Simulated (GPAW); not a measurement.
The system is InAg3.

```xyz
4
Lattice="4.1440 0.0000 0.0000 0.0000 4.1440 0.0000 0.0000 0.0000 4.1440" Properties=species:S:1:pos:R:3 pbc="T T T"
In    0.0000    0.0000    0.0000
Ag    2.0720    2.0720    0.0000
Ag    2.0720    0.0000    2.0720
Ag    0.0000    2.0720    2.0720
```

| Quantity | Value |
| --- | --- |
| Program | GPAW 26.7.0 |
| Task | relaxation of cell and atoms |
| Functional | PBEsol |
| Dispersion | D3(BJ) |
| Potentials or basis | PAW data sets generated in the run's folder for this functional |
| Cutoff | 600 eV |
| Basis | pw |
| k mesh | 6 × 6 × 6 |
| Occupations | fermi-dirac, width 0.05 eV |
| Spin | no spin polarisation |

At the start: pressure -5.6 GPa; volume 17.79 Å³/atom.

How do energy, volume and symmetry change on relaxing?

Over 4 steps the energy falls by 16.0 meV/atom and the volume is 16.92 Å³/atom (-4.9 %); space group Pm-3m (No. 221, to 0.05 Å).

Step by step:
| step | energy change (eV) | largest force (eV/Å) | pressure (GPa) | volume (Å³) |
| --- | --- | --- | --- | --- |
| 1 | 0.0000 | 0.0000 | -5.55 | 71.16 |
| 2 | -0.0153 | 0.0000 | -4.91 | 70.70 |
| 3 | -0.0634 | 0.0000 | 0.55 | 67.38 |
| 4 | -0.0639 | 0.0000 | -0.04 | 67.69 |

Final structure:
```cif
data_structure
_symmetry_space_group_name_H-M 'P 1'
_symmetry_Int_Tables_number 1
_cell_length_a 4.0755
_cell_length_b 4.0755
_cell_length_c 4.0755
_cell_angle_alpha 90.000
_cell_angle_beta 90.000
_cell_angle_gamma 90.000
_cell_volume 67.69
loop_
_atom_site_label
_atom_site_type_symbol
_atom_site_fract_x
_atom_site_fract_y
_atom_site_fract_z
_atom_site_occupancy
In1 In 0.00000 0.00000 0.00000 1
Ag1 Ag 0.50000 0.50000 0.00000 1
Ag2 Ag 0.50000 0.00000 0.50000 1
Ag3 Ag 0.00000 0.50000 0.50000 1
```

Caveat: the real-space grid changes only in steps as the cell moves; pairwise dispersion overbinds metals, which lowers pressure and volume.

Run time: the PBEsol+D3(BJ) cell relaxation behind this (4 atoms in its input) took 2.9 min on one thread of Arm Neoverse V1. The host was shared with other jobs, which can slow a run.
